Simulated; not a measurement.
All numbers below come from DFT PBE, scalar-relativistic, plane waves, PAW. All cells share a 420 eV cutoff and Γ-centred k meshes spaced at most about 0.3 Å⁻¹ (about 0.25 or finer for metals, 2π included). Spin is collinear in cells that carry moments; the others ran without spin or lost their moments.

These are static total energies at zero pressure.

Question: Order these relaxed structures of AlCr2C by energy, lowest first, with the energy over the lowest of them.
1.
(no moments)
Space group P6_3/mmc (No. 194). a = 2.841 Å, b = 2.841 Å, c = 12.704 Å, α = 90.00°, β = 90.00°, γ = 120.00°
```
atom  site  symmetry       x       y       z
  Al    2d      -6m2  0.6667  0.3333  0.2500
  Cr    4f       3m. 0.3333  0.6667  0.4158
   C    2a      -3m. 0.0000  0.0000  0.5000
```

2.
(opposed, unequal moments (Cr +0.8, Cr -2.2 μB))
Space group P-6m2 (No. 187). a = 3.870 Å, b = 3.870 Å, c = 3.909 Å, α = 90.00°, β = 90.00°, γ = 120.00°
| atom | site | symmetry | x | y | z |
| --- | --- | --- | --- | --- | --- |
| Al | 1b | -6m2 | 0.0000 | 0.0000 | 0.5000 |
| Cr | 1e | -6m2 | 0.6667 | 0.3333 | 0.0000 |
| Cr | 1c | -6m2 | 0.3333 | 0.6667 | 0.0000 |
| C | 1f | -6m2 | 0.6667 | 0.3333 | 0.5000 |

3.
(parallel moments up to 0.5 μB)
Space group P-3m1 (No. 164). a = 2.820 Å, b = 2.820 Å, c = 6.536 Å, α = 90.00°, β = 90.00°, γ = 120.00°
```csv
atom,site,symmetry,x,y,z
Al,1a,-3m.,0.0000,0.0000,0.0000
Cr,2d,3m.,0.3333,0.6667,0.3348
C,1b,-3m.,0.0000,0.0000,0.5000
```

4.
(no moments)
Space group P4/mmm (No. 123). a = 3.816 Å, b = 3.816 Å, c = 3.539 Å, α = 90.00°, β = 90.00°, γ = 90.00°
| atom | site | symmetry | x | y | z |
| --- | --- | --- | --- | --- | --- |
| Al | 1c | 4/mmm | 0.5000 | 0.5000 | 0.0000 |
| Cr | 2e | mmm. | 0.5000 | 0.0000 | 0.5000 |
| C | 1b | 4/mmm | 0.0000 | 0.0000 | 0.5000 |

Answer: 1 (0 meV/atom), 3 (67 meV/atom), 4 (614 meV/atom), 2 (934 meV/atom). Forms: cell 1 MAX phase (211) type, P6_3/mmc; cell 3 P-3m1; cell 4 P4/mmm; cell 2 P-6m2. Counting Al or Cr atoms around C (for each partner element, those within 1.25 times its shortest distance or 1.15 times the sum of covalent radii, where it is the nearest in units of that sum or under 1.3; a plus sign parts groups by distance over the sum of covalent radii): cell 1 has C 6; cell 3 has C 6; cell 4 has C 4; cell 2 has C 2+3. Origin: cell 1, reached from a Materials Project cell; cell 2, cell 3 and cell 4, invented.

A magnetic state wasn't ruled out in cells without spin, among them P6_3/mmc. The magnetic state reached may not be the lowest. Cells relaxed within their symmetry can be saddle points. Some structure types and database cells were kept out of the candidates from the start, so a known form may be missing.
